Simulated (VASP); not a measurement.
The system is CsGeI3.

```xyz
5
Lattice="4.2086 2.4298 3.5616 -4.2086 2.4298 3.5616 0.0000 -4.8597 3.5616" Properties=species:S:1:pos:R:3 pbc="T T T"
I    -2.0698    1.1950    7.1681
I     0.0000   -2.3901    7.1681
I     2.0698    1.1950    7.1681
Cs    0.0000    0.0000    0.1068
Ge    0.0000    0.0000    5.7637
```

| Property | Result |
| --- | --- |
| Program | VASP 6.6.1 |
| Task | relaxation of cell and atoms |
| Functional | PBE |
| Potentials or basis | VASP PAW PBE potentials, release 64 (I, Cs_sv, Ge_d) |
| Cutoff | 600 eV |
| k mesh | 3 × 3 × 3 |
| Occupations | fermi-dirac, width 0.1 eV |
| Spin | no spin polarisation |

At the start: pressure 0.3 GPa; volume 43.71 Å³/atom.

Question: How do energy, volume and symmetry change on relaxing?

Answer: Over 13 steps the energy falls by 4.7 meV/atom and the volume is 42.56 Å³/atom (-2.6 %); space group R3m (No. 160, to 0.05 Å).

The path:
| step | energy change (eV) | largest force (eV/Å) | pressure (GPa) | volume (Å³) |
| --- | --- | --- | --- | --- |
| 1 | 0.0000 | 0.2798 | 0.30 | 218.53 |
| 2 | -0.0089 | 0.1494 | -0.02 | 221.15 |
| 3 | -0.0098 | 0.0937 | -0.17 | 222.42 |
| 4 | -0.0123 | 0.0887 | -0.15 | 221.31 |
| 5 | -0.0180 | 0.0769 | -0.05 | 218.01 |
| 6 | -0.0198 | 0.0772 | 0.23 | 211.49 |
| 7 | -0.0207 | 0.0774 | 0.11 | 213.93 |
| 8 | -0.0222 | 0.0320 | -0.05 | 214.70 |
| 9 | -0.0222 | 0.0329 | -0.05 | 214.73 |
| 10 | -0.0229 | 0.0262 | -0.02 | 213.97 |
| 11 | -0.0235 | 0.0113 | 0.06 | 212.31 |
| 12 | -0.0237 | 0.0082 | -0.05 | 213.05 |
| 13 | -0.0237 | 0.0087 | 0.02 | 212.80 |

Final structure:
```xyz
5
Lattice="4.2144 2.4332 3.4587 -4.2144 2.4332 3.4587 0.0000 -4.8663 3.4587" Properties=species:S:1:pos:R:3 pbc="T T T"
I     2.1123   -1.2196    3.5539
I     0.0000    2.4391    3.5539
I    -2.1123   -1.2196    3.5539
Cs    0.0000    0.0000    0.1051
Ge    0.0000    0.0000    5.4412
```

Time and hardware: the PBE cell relaxation behind this (5 atoms in its input) took 2.3 min (wall time) on one MPI rank of Intel Xeon 6975P-C (Granite Rapids). The command was `mpirun -np 1 vasp_std > vasp.out`. The host was shared with other jobs.
